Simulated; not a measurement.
# MnGe (P2_13): notebook, part 2 of 2

The steps go on from the part before.

### Step 3. Single point, PBEsol, collinear spin, random start

Contents of input.yaml:

```yaml
crystal:
  lattice:
    - [4.72500306, 0.0, 0.0]
    - [0.0, 4.72500306, 0.0]
    - [0.0, 0.0, 4.72500306]
  atoms:
    - { symbol: Ge, position: [0.15763663, 0.15763663, 0.15763663] }
    - { symbol: Ge, position: [0.65763663, 0.34236337, 0.84236337] }
    - { symbol: Ge, position: [0.84236337, 0.65763663, 0.34236337] }
    - { symbol: Ge, position: [0.34236337, 0.84236337, 0.65763663] }
    - { symbol: Mn, position: [0.86288818, 0.86288818, 0.86288818], spin: -1.19 }
    - { symbol: Mn, position: [0.36288818, 0.63711182, 0.13711182], spin: 0.49 }
    - { symbol: Mn, position: [0.13711182, 0.36288818, 0.63711182], spin: -0.92 }
    - { symbol: Mn, position: [0.63711182, 0.13711182, 0.36288818], spin: 0.38 }
hamiltonian:
  xc: pbesol
  pseudopotentials: { kind: paw }
magnetization:
  spin_polarized: true
kpoints:
  mp_grid: { grid: [6, 6, 6] }
scf:
  occupations: { method: fermi_dirac, width: 0.05 }
output:
  forces: true
  stress: true
  eigenvalues: true
```

Potentials or basis: built-in PAW.

On the command line:

```console
dft run input.yaml --threads 4 --pin off --max-ram 11264MiB --backend cpu --events-out ev --progress --plain --runs-dir out
```

Log:

```text
Warning: RAYON_NUM_THREADS=4 ignored (pool sized by the plan → 4); use --threads N
Engine: dft, aarch64-unknown-linux-gnu
Pseudopotentials: kind: paw
Pseudopotential: Ge, paw, valence charge 14, recommended cutoff 420 eV (normal), Ge.paw
Pseudopotential: Mn, paw, valence charge 15, recommended cutoff 420 eV (normal), Mn.paw
Functional definition: PBEsol
  exchange = pbesol_x
  correlation = pbesol_c
Crystal: 8 atoms, lattice volume = 105.489 Å³
Basis set: ecut = 420 eV, 2103 PW (Γ), exchange–correlation on 64×64×64 points (8 copies of the dense FFT grid, shifted against one another)
Bands: 72, of which v1, the nominal top of the filled ones, is band 58 counted from 1 (57 counted from 0)
Symmetry: 1 space group operations
Space group: P1 (ITA 1), of the structure as read, at distance tolerance 4.7e-5 Å
Magnetic group: BNS 1.1 (UNI 1), of the structure as read, at distance tolerance 4.7e-5 Å
k-points: 112 of 216 (time reversal used)
Non-local potential: Ge, projectors of the file, l = 0: 2, l = 1: 2, l = 2: 3, l = 3: 1
Non-local potential: Mn, projectors of the file, l = 0: 3, l = 1: 2, l = 2: 3, l = 3: 1
[... 73 lines left out ...]
  atom   2  Ge    -0.04104264     0.04107066     0.04106186
  atom   3  Ge     0.04112174    -0.04109288     0.04110207
  atom   4  Ge     0.04104006     0.04106673    -0.04105392
  atom   5  Mn     0.03211990     0.03209948     0.03208251
  atom   6  Mn     0.03207259    -0.03209056    -0.03211356
  atom   7  Mn    -0.03211993     0.03210036    -0.03207951
  atom   8  Mn    -0.03207046    -0.03209413     0.03211046
  max |Σ_I F_I| component: 3.84e-5 eV/Å
--- Stress (GPa, compression-positive) ---
       -4.290542      -0.000001      -0.000103
       -0.000001      -4.290540      -0.000010
       -0.000102      -0.000010      -4.290542
  P = ⅓ Tr σ = -4.2905 GPa (-42.905 kbar)
--- Band table (eV; the first three rows and the last of 224) ---
  k-point 0 ↑: bands = ["-61.1081", "-61.0922", "-61.0922", "-61.0922", "-30.1170", "-30.1170", "-30.1169", "-30.0592", "-30.0501", "-30.0501", "-30.0501", "-29.9996", "-29.9996", "-29.9787", "-29.9787", "-29.9787", "-8.0956", "-8.0956", "-8.0956", "-8.0612", "-8.0612", "-8.0612", "-8.0438", "-8.0438", "-8.0438", "-8.0240", "-8.0230", "-8.0230", "-8.0003", "-8.0003", "-8.0003", "-7.9865", "-7.9865", "-7.9761", "-7.9761", "-7.9761", "3.3300", "8.0449", "8.0449", "8.0449", "11.8435", "11.8435", "11.8435", "13.6063", "13.6063", "13.6063", "14.4506", "14.5433", "14.5433", "15.1346", "15.1346", "15.1346", "15.4850", "15.4850", "15.4850", "17.4451", "17.4451", "17.4451", "17.6814", "17.6814", "18.2345", "18.2345", "18.2346", "19.3246", "19.3247", "19.3247", "20.3883", "20.3883", "20.9861", "20.9861", "20.9861", "21.9664"]
  k-point 1 ↑: bands = ["-61.1072", "-61.0948", "-61.0919", "-61.0907", "-30.1238", "-30.1184", "-30.1067", "-30.0623", "-30.0602", "-30.0530", "-30.0362", "-29.9988", "-29.9962", "-29.9813", "-29.9812", "-29.9776", "-8.0975", "-8.0943", "-8.0943", "-8.0639", "-8.0587", "-8.0577", "-8.0475", "-8.0455", "-8.0361", "-8.0289", "-8.0240", "-8.0179", "-8.0071", "-8.0039", "-7.9977", "-7.9918", "-7.9879", "-7.9840", "-7.9693", "-7.9665", "3.5121", "7.0905", "8.1624", "8.7131", "11.2932", "11.9556", "12.5773", "12.7532", "13.1164", "14.2288", "14.4588", "14.5925", "14.8401", "15.0842", "15.2066", "15.2077", "15.4148", "15.4751", "15.7390", "17.2093", "17.3521", "17.5894", "17.6212", "17.6781", "18.0588", "18.1589", "18.4303", "19.0942", "19.2533", "19.5027", "19.9150", "20.4853", "21.0700", "21.0993", "21.1359", "22.6169"]
  k-point 2 ↑: bands = ["-61.1050", "-61.0981", "-61.0913", "-61.0902", "-30.1264", "-30.1218", "-30.0946", "-30.0709", "-30.0648", "-30.0588", "-30.0207", "-29.9984", "-29.9892", "-29.9872", "-29.9846", "-29.9789", "-8.0968", "-8.0922", "-8.0912", "-8.0740", "-8.0580", "-8.0508", "-8.0489", "-8.0403", "-8.0358", "-8.0276", "-8.0264", "-8.0138", "-8.0133", "-8.0072", "-7.9988", "-7.9979", "-7.9927", "-7.9904", "-7.9606", "-7.9590", "4.0464", "5.9626", "8.4878", "9.0556", "11.1722", "12.0715", "12.1323", "12.3087", "13.5483", "13.8612", "14.4032", "14.7098", "15.0837", "15.1544", "15.1857", "15.2130", "15.4256", "15.8413", "16.0444", "16.8585", "17.3241", "17.4928", "17.6232", "17.6648", "17.9195", "17.9807", "18.6668", "19.0109", "19.0793", "19.4414", "19.9510", "20.6841", "21.2170", "21.2558", "21.6587", "22.1971"]
  k-point 111 ↓: bands = ["-63.3308", "-63.3308", "-63.3307", "-63.3307", "-32.2798", "-32.2798", "-32.2798", "-32.2798", "-32.2263", "-32.2263", "-32.2263", "-32.2263", "-32.1775", "-32.1775", "-32.1774", "-32.1774", "-8.0476", "-8.0476", "-8.0476", "-8.0476", "-8.0465", "-8.0465", "-8.0465", "-8.0465", "-7.9921", "-7.9921", "-7.9921", "-7.9921", "-7.9796", "-7.9796", "-7.9796", "-7.9796", "-7.9542", "-7.9542", "-7.9542", "-7.9542", "6.9157", "6.9157", "6.9157", "6.9157", "10.2763", "10.2763", "10.2763", "10.2763", "13.6781", "13.6781", "13.6781", "13.6781", "13.6795", "13.6795", "13.6795", "13.6795", "15.1768", "15.1768", "15.1768", "15.1768", "15.3239", "15.3239", "15.3240", "15.3240", "16.2511", "16.2511", "16.2512", "16.2512", "20.5750", "20.5750", "20.5750", "20.5750", "21.7782", "21.7782", "21.7782", "21.7782"]
```

It took 3.9 min on 4 threads of Arm Neoverse V1, shared host; peak memory 4.7 GiB.

Results:

```
Free energy            : -32490.3973 eV
Pressure               : -4.3 GPa
Largest force          : 0.071 eV/Å
Band gap on the k mesh : none (metal or under the smearing width)
Net moment             : -7.70 μB per cell
Absolute moment        : 9.04 μB per cell
Site moments           : Ge +0.09; Mn -2.00 μB
```

Forces on the atoms (eV/Å):
```
Ge  -0.041 -0.041 -0.041
Ge  -0.041  0.041  0.041
Ge   0.041 -0.041  0.041
Ge   0.041  0.041 -0.041
Mn   0.032  0.032  0.032
Mn   0.032 -0.032 -0.032
Mn  -0.032  0.032 -0.032
Mn  -0.032 -0.032  0.032
```

Levels at points of the mesh, in eV from the Fermi level:
Spin up:
| k point | band 50 | band 51 | band 52 | band 53 | band 54 | band 55 | band 56 | band 57 | band 58 | band 59 |
| --- | --- | --- | --- | --- | --- | --- | --- | --- | --- | --- |
| (0.00, 0.00, 0.00) | -1.24 | -1.24 | -1.24 | -0.89 | -0.89 | -0.89 | 1.07 | 1.07 | 1.07 | 1.31 |
| (0.00, 0.00, -0.50) | -1.28 | -1.16 | -1.16 | -0.68 | -0.68 | 0.19 | 0.19 | 1.00 | 1.00 | 1.28 |
| (0.00, -0.50, 0.00) | -1.28 | -1.16 | -1.16 | -0.68 | -0.68 | 0.19 | 0.19 | 1.00 | 1.00 | 1.28 |
| (0.00, -0.50, -0.50) | -1.21 | -0.40 | -0.40 | -0.12 | -0.12 | 0.20 | 0.20 | 0.29 | 0.29 | 1.00 |
| (-0.50, 0.00, 0.00) | -1.28 | -1.16 | -1.16 | -0.68 | -0.68 | 0.19 | 0.19 | 1.00 | 1.00 | 1.28 |
| (-0.50, 0.00, -0.50) | -1.21 | -0.40 | -0.40 | -0.12 | -0.12 | 0.20 | 0.20 | 0.29 | 0.29 | 1.00 |
| (-0.50, -0.50, 0.00) | -1.21 | -0.40 | -0.40 | -0.12 | -0.12 | 0.20 | 0.20 | 0.29 | 0.29 | 1.00 |
| (-0.50, -0.50, -0.50) | -1.31 | -1.31 | -1.31 | 0.55 | 0.55 | 0.55 | 0.55 | 0.79 | 0.79 | 0.79 |
Spin down:
| k point | band 58 | band 59 | band 60 | band 61 | band 62 | band 63 | band 64 | band 65 | band 66 | band 67 |
| --- | --- | --- | --- | --- | --- | --- | --- | --- | --- | --- |
| (0.00, 0.00, 0.00) | -0.76 | -0.75 | -0.75 | -0.05 | -0.05 | -0.05 | 1.83 | 1.83 | 1.83 | 3.00 |
| (0.00, 0.00, -0.50) | -0.99 | -0.56 | -0.56 | -0.39 | -0.39 | 1.06 | 1.06 | 1.17 | 1.17 | 3.67 |
| (0.00, -0.50, 0.00) | -0.99 | -0.56 | -0.56 | -0.39 | -0.39 | 1.06 | 1.06 | 1.17 | 1.17 | 3.67 |
| (0.00, -0.50, -0.50) | -1.36 | -0.94 | -0.94 | 0.11 | 0.11 | 0.44 | 0.44 | 1.62 | 1.62 | 2.33 |
| (-0.50, 0.00, 0.00) | -0.99 | -0.56 | -0.56 | -0.39 | -0.39 | 1.06 | 1.06 | 1.17 | 1.17 | 3.67 |
| (-0.50, 0.00, -0.50) | -1.36 | -0.94 | -0.94 | 0.11 | 0.11 | 0.44 | 0.44 | 1.62 | 1.62 | 2.33 |
| (-0.50, -0.50, 0.00) | -1.36 | -0.94 | -0.94 | 0.11 | 0.11 | 0.44 | 0.44 | 1.62 | 1.62 | 2.33 |
| (-0.50, -0.50, -0.50) | -1.05 | -1.05 | -1.05 | -0.12 | -0.12 | -0.12 | -0.12 | 4.20 | 4.20 | 4.20 |

Caveat: the PAW data sets come from PBE, with cores solved anew for the run's functional, which leaves a small shift of forces and pressure; the starting moments weren't kept.

### Step 4. Single point, PBEsol, collinear spin, ferromagnetic start

input.yaml, as its differences from that of step 3:

```diff
@@ -10,6 +10,6 @@
     - { symbol: Ge, position: [0.34236337, 0.84236337, 0.65763663] }
-    - { symbol: Mn, position: [0.86288818, 0.86288818, 0.86288818], spin: -1.19 }
-    - { symbol: Mn, position: [0.36288818, 0.63711182, 0.13711182], spin: 0.49 }
-    - { symbol: Mn, position: [0.13711182, 0.36288818, 0.63711182], spin: -0.92 }
-    - { symbol: Mn, position: [0.63711182, 0.13711182, 0.36288818], spin: 0.38 }
+    - { symbol: Mn, position: [0.86288818, 0.86288818, 0.86288818], spin: 5.5 }
+    - { symbol: Mn, position: [0.36288818, 0.63711182, 0.13711182], spin: 5.5 }
+    - { symbol: Mn, position: [0.13711182, 0.36288818, 0.63711182], spin: 5.5 }
+    - { symbol: Mn, position: [0.63711182, 0.13711182, 0.36288818], spin: 5.5 }
 hamiltonian:
```

On the command line:

```console
dft run input.yaml --threads 4 --pin off --max-ram 11264MiB --backend cpu --events-out ev --progress --plain --runs-dir out
```

Wall time 48 s (4 threads of Arm Neoverse V1, shared host); peak memory 1.4 GiB.

The run converged. Its results:

- Free energy: -32490.3973 eV
- Pressure: -4.3 GPa
- Largest force: 0.071 eV/Å
- Band gap on the k mesh: none (metal or under the smearing width)
- Net moment: 7.70 μB per cell
- Absolute moment: 9.04 μB per cell
- Site moments: Ge -0.09; Mn +2.00 μB

Forces on the atoms (eV/Å):
```
Ge  -0.041 -0.041 -0.041
Ge  -0.041  0.041  0.041
Ge   0.041 -0.041  0.041
Ge   0.041  0.041 -0.041
Mn   0.032  0.032  0.032
Mn   0.032 -0.032 -0.032
Mn  -0.032  0.032 -0.032
Mn  -0.032 -0.032  0.032
```

Levels at points of the mesh, in eV from the Fermi level:
Spin up:
```tsv
k point	band 59	band 60	band 61	band 62	band 63	band 64	band 65	band 66
(0.00, 0.00, 0.00)	-0.75	-0.75	-0.05	-0.05	-0.05	1.83	1.83	1.83
(0.00, 0.00, -0.50)	-0.56	-0.56	-0.39	-0.39	1.06	1.06	1.17	1.17
(0.00, -0.50, -0.50)	-0.94	-0.94	0.11	0.11	0.44	0.44	1.62	1.62
(-0.50, -0.50, -0.50)	-1.05	-1.05	-0.12	-0.12	-0.12	-0.12	4.20	4.20
```
Spin down:
| k point | band 50 | band 51 | band 52 | band 53 | band 54 | band 55 | band 56 | band 57 | band 58 | band 59 |
| --- | --- | --- | --- | --- | --- | --- | --- | --- | --- | --- |
| (0.00, 0.00, 0.00) | -1.24 | -1.24 | -1.24 | -0.89 | -0.89 | -0.89 | 1.07 | 1.07 | 1.07 | 1.31 |
| (0.00, 0.00, -0.50) | -1.28 | -1.16 | -1.16 | -0.68 | -0.68 | 0.19 | 0.19 | 1.00 | 1.00 | 1.28 |
| (0.00, -0.50, -0.50) | -1.21 | -0.40 | -0.40 | -0.12 | -0.12 | 0.20 | 0.20 | 0.29 | 0.29 | 1.00 |
| (-0.50, -0.50, -0.50) | -1.31 | -1.31 | -1.31 | 0.55 | 0.55 | 0.55 | 0.55 | 0.79 | 0.79 | 0.79 |

Caveat: the PAW data sets come from PBE, with cores solved anew for the run's functional, which leaves a small shift of forces and pressure.

### Step 5. The runs side by side

| spin | gap on the mesh (eV) | pressure (GPa) | moment (μB) | largest force (eV/Å) |
| --- | --- | --- | --- | --- |
| collinear, ferrimagnetic start | none | -4.3 | 7.70 | 0.07 |
| collinear, random start | none | -4.3 | 7.70 | 0.07 |
| collinear, ferromagnetic start | none | -4.3 | 7.70 | 0.07 |

Alike in all rows: task single point; level PBEsol; potentials or basis built-in PAW; cell as given; k mesh 6 × 6 × 6; cutoff (eV) 420; smearing fermi-dirac 0.05 eV.

Every run on the cell as given and a fine mesh finds a metal.

Caveats: the PAW data sets come from PBE, with cores solved anew for the run's functional, which leaves a small shift of forces and pressure; the starting moments weren't kept (some runs).

Total energies depend on the potentials used, so only differences within one code and one set of settings carry meaning.
